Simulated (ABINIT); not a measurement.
# ZrSe2 (P-3m1) in ABINIT: notebook, part 2 of 3

ABINIT 10.8.3 (patched build). Earlier steps stand in the parts before.

## Step 5: Band structure, PBE

The input, run.abi:

```
ndtset 2

pp_dirpath "./"
pseudos "Zr.upf, Se.upf"

acell 3.798 3.798 6.192 Angstrom
rprim
     1.0000000000     0.0000000000     0.0000000000
    -0.5000000000     0.8660254038     0.0000000000
     0.0000000000     0.0000000000     1.0000000000
ntypat 2
znucl 40 34
natom 3
typat 1 2 2
xred
     0.0000000000     0.0000000000     0.0000000000
     0.6666666667     0.3333333333     0.7500000000
     0.3333333333     0.6666666667     0.2500000000

ecut 43.0

ixc 11

occopt 3
tsmear 0.05 eV

nstep 100

iomode 3
prtwf 0
prteig 0
prtebands 0
enunit 1
prtden1 1

kptopt1 1
ngkpt1 6 6 4
nshiftk1 1
shiftk1 0.0 0.0 0.0
nband1 27
tolvrs1 1.0e-10

iscf2 -2
getden2 1
nband2 33
nbdbuf2 4
tolwfr2 1.0e-11
kptopt2 -7
ndivsm2 5
prteig2 1
prtvol2 -3
kptbounds2
     0.0000000000     0.0000000000     0.0000000000
     0.5000000000     0.0000000000     0.0000000000
     0.3333333333     0.3333333333     0.0000000000
     0.0000000000     0.0000000000     0.0000000000
     0.0000000000     0.0000000000     0.5000000000
     0.5000000000     0.0000000000     0.5000000000
     0.3333333333     0.3333333333     0.5000000000
     0.0000000000     0.0000000000     0.5000000000
```

Potentials or basis: unnamed-code NC PBE.

The run is started by

```console
abinit run.abi > log 2>&1
```

run.abo:

```text
[... set-up lines left out ...]
 ETOT  1  -290.51595682950    -2.905E+02 2.602E+00 4.084E+02
 ETOT  2  -293.12344933445    -2.607E+00 1.011E-01 1.225E+03
 ETOT  3  -293.20455751968    -8.111E-02 8.742E-02 2.441E+02
 ETOT  4  -293.22723640476    -2.268E-02 9.855E-03 1.896E+01
 ETOT  5  -293.22919628734    -1.960E-03 4.733E-03 1.029E+00
 ETOT  6  -293.22925693031    -6.064E-05 6.629E-03 5.451E-02
 ETOT  7  -293.22926052556    -3.595E-06 6.007E-03 4.192E-04
 ETOT  8  -293.22926054055    -1.499E-08 5.293E-03 2.413E-04
 ETOT  9  -293.22926055658    -1.603E-08 6.994E-03 5.750E-06
 ETOT 10  -293.22926055723    -6.556E-10 7.856E-03 2.853E-07
 ETOT 11  -293.22926055725    -1.751E-11 6.277E-03 3.779E-09
 ETOT 12  -293.22926055725    -5.855E-12 3.481E-03 2.611E-10
 ETOT 13  -293.22926055725     5.230E-12 2.064E-03 5.523E-11

 At SCF step   13       vres2   =  5.52E-11 < tolvrs=  1.00E-10 =>converged.

 Cartesian components of stress tensor (hartree/bohr^3)
  sigma(1 1)= -5.15206927E-05  sigma(3 2)=  0.00000000E+00
  sigma(2 2)= -5.15206930E-05  sigma(3 1)=  0.00000000E+00
  sigma(3 3)= -9.97696475E-05  sigma(2 1)=  0.00000000E+00

--- !ResultsGS
iteration_state: {dtset: 1, }
comment   : Summary of ground state results
lattice_vectors:
- [  7.1771798,   0.0000000,   0.0000000, ]
- [ -3.5885899,   6.2156201,   0.0000000, ]
- [  0.0000000,   0.0000000,  11.7011842, ]
lattice_lengths: [   7.17718,    7.17718,   11.70118, ]
lattice_angles: [ 90.000,  90.000, 120.000, ] # degrees, (23, 13, 12)
lattice_volume:   5.2199711E+02
convergence: {deltae:  5.230E-12, res2:  5.523E-11, residm:  2.064E-03, diffor: null, }
etotal    :  -2.93229261E+02
entropy   :   0.00000000E+00
fermie    :   2.25680682E-01
cartesian_stress_tensor: # hartree/bohr^3
- [ -5.15206927E-05,   0.00000000E+00,   0.00000000E+00, ]
- [  0.00000000E+00,  -5.15206930E-05,   0.00000000E+00, ]
- [  0.00000000E+00,   0.00000000E+00,  -9.97696475E-05, ]
[... 819 lines left out ...]

 ----iterations are completed or convergence reached----

 Mean square residual over all n,k,spin=   57.276E-13; max=  99.877E-13
 reduced coordinates (array xred) for    3 atoms
       0.000000000000      0.000000000000      0.000000000000
       0.666666666667      0.333333333333      0.750000000000
       0.333333333333      0.666666666667      0.250000000000

 cartesian coordinates (angstrom) at end:
    1      0.00000000000000     0.00000000000000     0.00000000000000
    2      1.89900000000000     1.09638816121080     4.64400000000000
    3      0.00000000000000     2.19277632242160     1.54800000000000
 length scales=  7.177179826198  7.177179826198 11.701184171621 bohr
              =  3.798000000000  3.798000000000  6.192000000000 angstroms
 Eigenvalues (   eV  ) for nkpt=  56  k points:
 kpt#   1, nband= 33, wtk=  1.00000, kpt=  0.0000  0.0000  0.0000 (reduced coord)
 -43.50455  -40.99210  -40.99210  -40.99205  -40.99205  -40.98262  -40.98262  -40.98229
 -40.98229  -40.97949  -40.97928  -21.56085  -21.44682  -21.44682   -7.24560   -5.98974
   1.30142    3.23773    3.23773    5.91322    5.91322    5.97139    7.01203    7.01203
   7.54630   10.29971   10.29971   10.71429   11.02941   14.93283   14.93283   17.24936
  17.65071
 kpt#   2, nband= 33, wtk=  1.00000, kpt=  0.0556  0.0000  0.0000 (reduced coord)
 -43.50427  -40.99212  -40.99208  -40.99202  -40.99199  -40.98262  -40.98261  -40.98229
 -40.98228  -40.97948  -40.97927  -21.55951  -21.45250  -21.44802   -7.21730   -5.99301
   1.34393    3.19138    3.25478    5.61285    5.77655    5.97728    7.07975    7.15414
   7.59683   10.10278   10.28536   10.90037   11.36845   14.85638   15.05981   17.22367
  17.53626
 kpt#   3, nband= 33, wtk=  1.00000, kpt=  0.1111  0.0000  0.0000 (reduced coord)
 -43.50344  -40.99213  -40.99208  -40.99195  -40.99175  -40.98263  -40.98260  -40.98229
 -40.98225  -40.97945  -40.97925  -21.55568  -21.46879  -21.45149   -7.13472   -6.00239
   1.46902    3.07464    3.30226    4.97843    5.49635    5.95164    7.09269    7.44511
   7.74638    9.89231   10.26269   11.38873   12.00468   14.69436   15.42153   16.89876
[... 305 lines left out ...]
   8.28350   10.01141   10.52068   12.24734   13.00101   14.67745   14.69404   15.65929
  16.77854
 kpt#  55, nband= 33, wtk=  1.00000, kpt=  0.0303  0.0303  0.5000 (reduced coord)
 -43.50430  -40.99229  -40.99222  -40.99186  -40.99184  -40.98263  -40.98262  -40.98228
 -40.98228  -40.97940  -40.97935  -21.55997  -21.45188  -21.44790   -6.96057   -6.35784
   2.43717    3.09790    3.29778    4.11311    5.50571    5.63536    7.06514    7.08745
   8.03093   10.43189   10.64842   11.73856   12.78121   14.68928   14.96594   15.22706
  16.92848
 kpt#  56, nband= 33, wtk=  1.00000, kpt=  0.0000  0.0000  0.5000 (reduced coord)
 -43.50455  -40.99230  -40.99230  -40.99185  -40.99185  -40.98263  -40.98263  -40.98228
 -40.98228  -40.97941  -40.97936  -21.56116  -21.44681  -21.44681   -6.98474   -6.36039
   2.40999    3.28419    3.28419    3.91406    5.74881    5.74881    6.98487    6.98487
   7.93047   10.69086   10.69086   11.46578   12.70365   14.65326   15.09596   15.09596
  17.12585

== END DATASET(S) ==============================================================
================================================================================

 -outvars: echo values of variables after computation  --------
            acell      7.1771798262E+00  7.1771798262E+00  1.1701184172E+01 Bohr
           etotal1    -2.9322926056E+02
            fcart1    -7.0031282550E-28 -5.7760828330E-29 -0.0000000000E+00
                      -1.0004468936E-28 -4.0432579831E-28 -5.2158280458E-03
                       8.0035751486E-28  4.6208662664E-28  5.2158280458E-03
            rprim      1.0000000000E+00  0.0000000000E+00  0.0000000000E+00
                      -5.0000000000E-01  8.6602540380E-01  0.0000000000E+00
                       0.0000000000E+00  0.0000000000E+00  1.0000000000E+00
           strten1    -5.1520692670E-05 -5.1520693016E-05 -9.9769647492E-05
                       0.0000000000E+00  0.0000000000E+00  0.0000000000E+00
           xangst      0.0000000000E+00  0.0000000000E+00  0.0000000000E+00
                       1.8990000000E+00  1.0963881612E+00  4.6440000000E+00
                       3.8049734892E-17  2.1927763224E+00  1.5480000000E+00
             xred      0.0000000000E+00  0.0000000000E+00  0.0000000000E+00
                       6.6666666667E-01  3.3333333333E-01  7.5000000000E-01
                       3.3333333333E-01  6.6666666667E-01  2.5000000000E-01
 Calculation completed.
```

Hardware: 1 thread of Arm Neoverse V2, shared host.

Results:

```yaml
Free_energy: -7979.1747 eV
Pressure: 2.0 GPa
Largest_force: 0.268 eV/Å
Band_gap_on_the_k_mesh: 0.37 eV, indirect (least direct gap 1.04 eV)
Band_gap_along_the_path: 0.36 eV, indirect (least direct gap 1.04 eV)
Valence_electrons_inside_the_program's_atomic_spheres: Zr 8.31; Se 13.28
```

Forces in eV/Å, atoms in the order of the input:
```
Zr   0.000  0.000  0.000
Se   0.000  0.000 -0.268
Se   0.000  0.000  0.268
```

Levels at the corners of the path, in eV from the valence-band top:
```csv
point,band 19,band 20,band 21,band 22,band 23,band 24,band 25,band 26
Γ,-2.74,-0.06,-0.06,-0.01,1.03,1.03,1.57,4.32
M,-2.67,-2.52,-2.14,-1.37,0.56,2.50,2.84,4.84
K,-3.56,-2.31,-2.31,-1.75,1.68,2.59,2.59,4.06
Γ,-2.74,-0.06,-0.06,-0.01,1.03,1.03,1.57,4.32
A,-2.69,-2.06,-0.23,-0.23,1.01,1.01,1.95,4.71
L,-2.69,-2.53,-1.06,-0.98,0.36,2.49,2.82,4.48
H,-3.36,-2.36,-2.01,-2.01,1.74,2.19,2.19,4.85
A,-2.69,-2.06,-0.23,-0.23,1.01,1.01,1.95,4.71
```

Caveat: this functional lacks dispersion, which binds the layers, so the pressure and a relaxed spacing across them are unreliable.

## Step 6: Band structure, PBE

Edit run.abi of step 5 so:

```diff
@@ -3,3 +3,3 @@
 pp_dirpath "./"
-pseudos "Zr.upf, Se.upf"
+pseudos "40_Zr_12_2.0_2.5_pbe_n_v1.0.psp8, 34_Se_16_1.9_2.1_pbe_n_v1.0.psp8"
 
@@ -19,3 +19,3 @@
 
-ecut 43.0
+ecut 34.0
```

Potentials or basis: SPMS NC PBE v1.0.

The run is started by

```console
abinit run.abi > log 2>&1
```

run.abo:

```text
.Version 10.8.3 of ABINIT
 DATASET    1 : space group P-3 m 1 (#164); Bravais hP (primitive hexag.)
================================================================================
 Values of the parameters that define the memory need for DATASET  1.
     intxc =       0    ionmov =       0      iscf =       7    lmnmax =       6
     lnmax =       6     mgfft =      64  mpssoang =       3    mqgrid =    3072
     natom =       3  nloc_mem =       1    nspden =       1   nspinor =       1
    nsppol =       1      nsym =      12    n1xccc =    2501    ntypat =       2
    occopt =       3   xclevel =       2
       mpw =        4969          nfft =      102400          nkpt =          24
================================================================================
================================================================================

 DATASET    2 : space group P-3 m 1 (#164); Bravais hP (primitive hexag.)
================================================================================
 Values of the parameters that define the memory need for DATASET  2.
     intxc =       0    ionmov =       0      iscf =      -2    lmnmax =       6
     lnmax =       6     mgfft =      64  mpssoang =       3    mqgrid =    3072
     natom =       3  nloc_mem =       1    nspden =       1   nspinor =       1
    nsppol =       1      nsym =      12    n1xccc =    2501    ntypat =       2
    occopt =       3   xclevel =       2
       mpw =        4970          nfft =      102400          nkpt =          56
================================================================================
================================================================================

--------------------------------------------------------------------------------
------------- Echo of variables that govern the present computation ------------
--------------------------------------------------------------------------------
 -outvars: echo values of preprocessed input variables --------
            acell      7.1771798262E+00  7.1771798262E+00  1.1701184172E+01 Bohr
              amu      9.12240000E+01  7.89600000E+01
             ecut      3.40000000E+01 Hartree
           enunit           1
[... 984 lines left out ...]
 kpt#   1, nband= 33, wtk=  1.00000, kpt=  0.0000  0.0000  0.0000 (reduced coord)
 -45.87006  -43.38890  -43.38890  -43.38884  -43.38884  -43.37580  -43.37580  -43.37546
 -43.37546  -43.37084  -43.37063  -23.92766  -23.81368  -23.81368   -9.60206   -8.34326
  -1.05223    0.88164    0.88164    3.57254    3.57254    3.63342    4.65891    4.65891
   5.19385    7.94414    7.94414    8.34157    8.68860   12.61163   12.61163   15.01797
  15.30575
 kpt#   2, nband= 33, wtk=  1.00000, kpt=  0.0556  0.0000  0.0000 (reduced coord)
 -45.86977  -43.38891  -43.38887  -43.38881  -43.38879  -43.37581  -43.37580  -43.37546
 -43.37545  -43.37083  -43.37062  -23.92633  -23.81936  -23.81488   -9.57371   -8.34658
  -1.00969    0.83536    0.89876    3.26939    3.43391    3.63855    4.72777    4.80277
   5.24520    7.74989    7.93022    8.52852    9.02600   12.53313   12.73827   14.98205
  15.19083
 kpt#   3, nband= 33, wtk=  1.00000, kpt=  0.1111  0.0000  0.0000 (reduced coord)
 -45.86895  -43.38891  -43.38887  -43.38874  -43.38855  -43.37581  -43.37579  -43.37546
 -43.37543  -43.37079  -43.37059  -23.92249  -23.83565  -23.81834   -9.49099   -8.35609
  -0.88454    0.71875    0.94643    2.63157    3.15107    3.61082    4.74077    5.09576
   5.39626    7.54153    7.90859    9.01951    9.66204   12.36709   13.09896   14.55505
[... 305 lines left out ...]
   5.93378    7.65632    8.16691    9.91168   10.63195   12.35519   12.35620   13.32858
  14.46573
 kpt#  55, nband= 33, wtk=  1.00000, kpt=  0.0303  0.0303  0.5000 (reduced coord)
 -45.86980  -43.38908  -43.38901  -43.38865  -43.38864  -43.37581  -43.37581  -43.37546
 -43.37545  -43.37075  -43.37070  -23.92678  -23.81874  -23.81476   -9.31779   -8.71077
   0.08395    0.74315    0.94162    1.76623    3.16206    3.29237    4.71345    4.73512
   5.67845    8.07718    8.29372    9.40051   10.41194   12.36970   12.63389   12.89860
  14.99669
 kpt#  56, nband= 33, wtk=  1.00000, kpt=  0.0000  0.0000  0.5000 (reduced coord)
 -45.87005  -43.38910  -43.38910  -43.38864  -43.38864  -43.37581  -43.37581  -43.37546
 -43.37546  -43.37076  -43.37071  -23.92798  -23.81367  -23.81367   -9.34201   -8.71327
   0.05672    0.92796    0.92796    1.56875    3.40744    3.40744    4.63161    4.63161
   5.57662    8.33583    8.33583    9.12687   10.33429   12.33496   12.76804   12.76804
  14.52214

== END DATASET(S) ==============================================================
================================================================================

 -outvars: echo values of variables after computation  --------
            acell      7.1771798262E+00  7.1771798262E+00  1.1701184172E+01 Bohr
           etotal1    -2.8075778379E+02
            fcart1     4.0017875743E-28  6.9312993997E-28 -0.0000000000E+00
                      -2.0008937871E-28 -6.9312993997E-28 -5.8353269326E-03
                      -2.0008937871E-28  8.9683101717E-44  5.8353269326E-03
            rprim      1.0000000000E+00  0.0000000000E+00  0.0000000000E+00
                      -5.0000000000E-01  8.6602540380E-01  0.0000000000E+00
                       0.0000000000E+00  0.0000000000E+00  1.0000000000E+00
           strten1    -5.7777884587E-05 -5.7777885227E-05 -1.0623355230E-04
                       0.0000000000E+00  0.0000000000E+00  0.0000000000E+00
           xangst      0.0000000000E+00  0.0000000000E+00  0.0000000000E+00
                       1.8990000000E+00  1.0963881612E+00  4.6440000000E+00
                       3.8049734892E-17  2.1927763224E+00  1.5480000000E+00
             xred      0.0000000000E+00  0.0000000000E+00  0.0000000000E+00
                       6.6666666667E-01  3.3333333333E-01  7.5000000000E-01
                       3.3333333333E-01  6.6666666667E-01  2.5000000000E-01
 Calculation completed.
```

Results:

```yaml
Free_energy: -7639.8085 eV
Pressure: 2.2 GPa
Largest_force: 0.300 eV/Å
Band_gap_on_the_k_mesh: 0.35 eV, indirect (least direct gap 1.03 eV)
Band_gap_along_the_path: 0.35 eV, indirect (least direct gap 1.03 eV)
Valence_electrons_inside_the_program's_atomic_spheres: Zr 8.30; Se 13.28
```

Forces on the atoms (eV/Å):
```
Zr   0.000  0.000  0.000
Se   0.000  0.000 -0.300
Se   0.000  0.000  0.300
```

Levels at the corners of the path, in eV from the valence-band top:
```tsv
point	band 18	band 19	band 20	band 21	band 22	band 23	band 24	band 25	band 26	band 27
Γ	-2.76	-2.76	-0.07	-0.07	-0.01	1.02	1.02	1.56	4.31	4.31
M	-2.96	-2.69	-2.53	-2.15	-1.38	0.55	2.48	2.82	4.82	5.03
K	-3.57	-3.57	-2.33	-2.33	-1.77	1.67	2.58	2.58	4.05	4.05
Γ	-2.76	-2.76	-0.07	-0.07	-0.01	1.02	1.02	1.56	4.31	4.31
A	-2.71	-2.71	-2.07	-0.23	-0.23	0.99	0.99	1.94	4.70	4.70
L	-3.61	-2.70	-2.54	-1.07	-0.99	0.35	2.48	2.81	4.46	5.00
H	-3.74	-3.38	-2.38	-2.02	-2.02	1.73	2.18	2.18	4.84	4.84
A	-2.71	-2.71	-2.07	-0.23	-0.23	0.99	0.99	1.94	4.70	4.70
```

Caveat: this functional lacks dispersion, which binds the layers, so the pressure and a relaxed spacing across them are unreliable.

[end of part 2 of 3]
